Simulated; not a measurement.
## Sr₂Bi₂Se₃O₂: Electric field gradients

The cell is a structure deposited in the COD, ions relaxed with PBE at fixed cell.

```cif
data_Sr2Bi2Se3O2
_symmetry_space_group_name_H-M 'C2/m'
_symmetry_Int_Tables_number 12
_cell_length_a 13.4373
_cell_length_b 4.0848
_cell_length_c 9.4995
_cell_angle_alpha 90.000
_cell_angle_beta 122.861
_cell_angle_gamma 90.000
loop_
_atom_site_label
_atom_site_type_symbol
_atom_site_symmetry_multiplicity
_atom_site_Wyckoff_symbol
_atom_site_fract_x
_atom_site_fract_y
_atom_site_fract_z
Sr Sr 4 i 0.1068 0.0000 0.8979
Bi Bi 4 i 0.3087 0.0000 0.3666
Se9 Se 2 c 0.0000 0.0000 0.5000
Se11 Se 4 i 0.3743 0.0000 0.7825
O O 4 i 0.6875 0.0000 0.8527
```

One atom of each set is listed; the run and its k-mesh use a cell of 18 atoms with edges of 9.50, 4.08, 13.44 Å.

All values are calculated (DFT, PBE, plane waves and PAW, scalar-relativistic, 420 eV cutoff, Γ-centred 3×6×2 k-points, Fermi–Dirac smearing 0.02 eV), not measured.

V_zz is the principal component of the electric field gradient with the largest magnitude, η = (V_xx − V_yy)/V_zz and C_Q = eQV_zz/h.

Sr-87: I = 9/2, Q = 305.0 mb; 209Bi: I = 9/2, Q = -516.0 mb; O-17: I = 5/2, Q = -25.58 mb. Quadrupole moments are those of Pyykkö's year-2017 table.

(1) Give the quadrupolar parameters of the distinct sites.

Results:

(1) 

| site | atoms | first shell | V_zz (10²¹ V/m²) | η | C_Q (MHz) |
| --- | --- | --- | --- | --- | --- |
| Sr | 4 | 3 O at 2.46–2.48 Å, 5 Se at 3.23–3.55 Å; also 2 Sr at 3.83 Å | 5.74 | 0.48 | 42.3 |
| Bi | 4 | 1 O at 2.11 Å, 4 Se at 2.91–2.97 Å | -25.5 | 0.14 | 319 |
| Se9 | 2 | 4 Bi at 2.97 Å, 2 Sr at 3.23 Å | -21.4 | 0.37 | – |
| Se11 | 4 | 3 Bi at 2.91–3.55 Å, 4 Sr at 3.38–3.55 Å | -15.21 | 0.07 | – |
| O | 4 | 1 Bi at 2.11 Å, 3 Sr at 2.46–2.48 Å | 8.14 | 0.01 | -5.04 |

At Bi V_zz points along its shortest bond, to O (within 6°). At O V_zz points along its shortest bond, to Bi (within 2°).

Se has no stable isotope with a ground-state quadrupole moment in the table, so no C_Q is given.

Spin–orbit coupling is left out, which by the program's warning shifts gradients at and beside heavy atoms such as Bi by some per cent, and by up to a factor of two.

Timing: the run behind this (18 atoms in its input) needed 77 s on one thread of AMD EPYC 9B45 (Zen 5). Command: `dft run input.yaml --threads 1 --pin off --max-ram 3072MiB --backend cpu --events-out ev --progress --plain --runs-dir out`. The host was shared, and the program was a development build.
